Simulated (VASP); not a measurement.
LaSi3Ru:

```
La Si Ru
1.0
    -2.13273    2.13273    4.98223
     2.13273   -2.13273    4.98223
     2.13273    2.13273   -4.98223
La Si Ru
1 3 1
Direct
  0.99929 0.99929 0.00000
  0.41773 0.41773 0.00000
  0.26066 0.76066 0.50000
  0.76066 0.26066 0.50000
  0.65565 0.65565 0.00000
```

The cell is a database's computed one.

| Quantity | Value |
| --- | --- |
| Program | VASP 6.6.1 |
| Task | relaxation of cell and atoms |
| Functional | PBEsol |
| Potentials or basis | VASP PAW PBE potentials, release 64 (La, Si, Ru_pv) |
| Cutoff | 600 eV |
| k mesh | 12 × 12 × 12 |
| Occupations | methfessel-paxton, width 0.1 eV |
| Spin | no spin polarisation |

At the start: pressure -2.9 GPa; volume 18.13 Å³/atom.

How do energy, volume and symmetry change on relaxing?

Over 9 steps the energy falls by 3.8 meV/atom and the volume is 17.71 Å³/atom (-2.3 %); space group I4mm (No. 107, to 0.05 Å).

Step by step:
```tsv
step	energy change (eV)	largest force (eV/Å)	pressure (GPa)	volume (Å³)
1	0.0000	0.1247	-2.90	90.65
2	0.0078	0.1985	3.77	86.42
3	-0.0184	0.1059	-0.03	88.68
4	-0.0184	0.1073	0.05	88.64
5	-0.0191	0.0193	0.04	88.59
6	-0.0191	0.0327	0.05	88.57
7	-0.0192	0.0077	-0.07	88.63
8	-0.0192	0.0142	-0.04	88.61
9	-0.0192	0.0046	0.05	88.56
```

Final structure:
```
La Si Ru
1.0
    -2.11356    2.11356    4.95633
     2.11356   -2.11356    4.95633
     2.11356    2.11356   -4.95633
La Si Ru
1 3 1
Direct
  0.99916 0.99916 0.00000
  0.41791 0.41791 0.00000
  0.26097 0.76097 0.50000
  0.76097 0.26097 0.50000
  0.65499 0.65499 0.00000
```

Caveat: the PAW data sets were made with another functional, which shifts forces and pressure a little.

Cost: the PBEsol cell relaxation behind this (5 atoms in its input) took 16 min on 2 MPI ranks of Intel Xeon 6975P-C (Granite Rapids). Command: `mpirun -np 2 vasp_std > vasp.out`. The host was shared with other jobs, which can slow a run.
